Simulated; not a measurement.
**Ba2YReO6, single run**

Input:

```yaml
crystal:
  lattice:
    - [0.0, 4.16771, 4.16771]
    - [4.16771, 0.0, 4.16771]
    - [4.16771, 4.16771, 0.0]
  atoms:
    - { symbol: Ba, position: [0.25, 0.25, 0.25] }
    - { symbol: Ba, position: [0.75, 0.75, 0.75] }
    - { symbol: "Y", position: [0.5, 0.5, 0.5] }
    - { symbol: O, position: [0.75, 0.25, 0.25] }
    - { symbol: O, position: [0.25, 0.75, 0.25] }
    - { symbol: O, position: [0.25, 0.75, 0.75] }
    - { symbol: O, position: [0.75, 0.25, 0.75] }
    - { symbol: O, position: [0.25, 0.25, 0.75] }
    - { symbol: O, position: [0.75, 0.75, 0.25] }
    - { symbol: Re, position: [0.0, 0.0, 0.0] }
  symmetry: { tolerance: 0.0003 }
kpoints:
  mp_grid: { grid: [4, 4, 4], shift: [0, 0, 0] }
magnetization:
  spin_polarized: true
  spin_orbit: true
scf:
  occupations: { method: tetrahedron }
  max_iter: 100
hamiltonian:
  pseudopotentials: { kind: nc }
  xc: pbe
basis:
  ecutwfc: 420
output:
  forces: true
  stress: true
  eigenvalues: true
```

Run with:

```bash
dft run input.yaml --threads 1 --pin off --max-ram 2560MiB --backend cpu --events-out ev --progress --plain --runs-dir out
```

Origin of the cell: a database entry, scaled a little.

Output:

```
Error: 2 input errors — fix all and re-run
  1. inconsistent input (magnetization.spin_orbit, magnetization.noncollinear): true requires noncollinear: true — spin–orbit coupling acts on 2-spinor wavefunctions; set both flags
  2. inconsistent input (magnetization.spin_orbit, hamiltonian.pseudopotentials.kind): true requires a fully-relativistic hamiltonian.pseudopotentials.kind (nc_fr or paw_fr), or kind: all_electron without datasets and paw, which then solves Dirac's equation on LAPW. paw_fr resolves this project's PAW files (source: dft) by j as it reads them
```

**Question.** What is wrong with this input?

**Answer.** It holds spin-orbit coupling on scalar files: `magnetization` typed as { spin_polarized: true, spin_orbit: true }; `hamiltonian.pseudopotentials` typed as { kind: nc }. The program refused the input.

The run behind this (10 atoms in its input) lasted 0.03 s of wall time on one thread of Intel Xeon Platinum 8259CL (Skylake/Cascade Lake). The host was shared, so the time is rough. The program was a development build.
